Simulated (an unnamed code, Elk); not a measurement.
Files that Elk wrote for N, in atomic units. The calculation used DFT, PBE, all-electron APW+lo, Dirac cores, scalar-relativistic bands in Elk 11.2.3 with local patches.

```xyz
2
Lattice="3.6290 0.0000 0.0000 -1.8145 3.1428 0.0000 0.0000 0.0000 5.8900" Properties=species:S:1:pos:R:3 pbc="T T T"
N     0.0000    2.0952    1.4725
N     1.8145    1.0476    4.4175
```

The geometry is COD entry 1539196, unchecked; take it as a test cell.

Sampling and basis: a Γ-centred 8×8×4 k mesh, Fermi–Dirac smearing of 0.0136 eV, R·Kmax = 8 on the mean sphere radius, lmax = 10, no spin polarisation; the unnamed code's LAPW agrees with Elk's plain run of this crystal in finding no gap (where the two part, Elk's levels and gaps are left out).

LINENGY.OUT

```
Species : 1 (N), atom : 1
 APW functions :
  l = 0, energy derivative = 0 :   0.1500000000    
  l = 1, energy derivative = 0 :   0.1500000000    
  l = 2, energy derivative = 0 :   0.1500000000    
  l = 3, energy derivative = 0 :   0.1500000000    
  l = 4, energy derivative = 0 :   0.1500000000    
  l = 5, energy derivative = 0 :   0.1500000000    
  l = 6, energy derivative = 0 :   0.1500000000    
  l = 7, energy derivative = 0 :   0.1500000000    
  l = 8, energy derivative = 0 :   0.1500000000    
  l = 9, energy derivative = 0 :   0.1500000000    
  l = 10, energy derivative = 0 :   0.1500000000    
 local-orbital functions :
  l.o. = 1, l = 0, energy derivative = 0 :   0.1500000000    
  l.o. = 1, l = 0, energy derivative = 1 :   0.1500000000    
  l.o. = 2, l = 1, energy derivative = 0 :   0.1500000000    
  l.o. = 2, l = 1, energy derivative = 1 :   0.1500000000    
  l.o. = 3, l = 0, energy derivative = 0 :   0.1500000000    
  l.o. = 3, l = 0, energy derivative = 0 :  -0.4330715797    
  l.o. = 4, l = 1, energy derivative = 0 :   0.1500000000    
  l.o. = 4, l = 1, energy derivative = 1 :   0.1500000000    
  l.o. = 4, l = 1, energy derivative = 2 :   0.1500000000    
Species : 1 (N), atom : 2
 APW functions :
  l = 0, energy derivative = 0 :   0.1500000000    
  l = 1, energy derivative = 0 :   0.1500000000    
  l = 2, energy derivative = 0 :   0.1500000000    
  l = 3, energy derivative = 0 :   0.1500000000    
  l = 4, energy derivative = 0 :   0.1500000000    
  l = 5, energy derivative = 0 :   0.1500000000    
  l = 6, energy derivative = 0 :   0.1500000000    
  l = 7, energy derivative = 0 :   0.1500000000    
  l = 8, energy derivative = 0 :   0.1500000000    
  l = 9, energy derivative = 0 :   0.1500000000    
  l = 10, energy derivative = 0 :   0.1500000000    
 local-orbital functions :
  l.o. = 1, l = 0, energy derivative = 0 :   0.1500000000    
  l.o. = 1, l = 0, energy derivative = 1 :   0.1500000000    
  l.o. = 2, l = 1, energy derivative = 0 :   0.1500000000    
  l.o. = 2, l = 1, energy derivative = 1 :   0.1500000000    
  l.o. = 3, l = 0, energy derivative = 0 :   0.1500000000    
  l.o. = 3, l = 0, energy derivative = 0 :  -0.4330715797    
  l.o. = 4, l = 1, energy derivative = 0 :   0.1500000000    
  l.o. = 4, l = 1, energy derivative = 1 :   0.1500000000    
  l.o. = 4, l = 1, energy derivative = 2 :   0.1500000000
```

EVALCORE.OUT

```
Species :    1 (N), atom :    1
 n =  1, l =  0, k =  1 :   -14.07690493    
Species :    1 (N), atom :    2
 n =  1, l =  0, k =  1 :   -14.07690493
```

Q: The reference level, the Fermi level, lies at -0.17476 Ha. How far below it, in eV, is the 1s level of the first atom?

A: 378.30 eV.

Wall-clock times with 2 atoms in the input: unnamed code, 6 s on one thread (processor not recorded). The unnamed code was a development build.
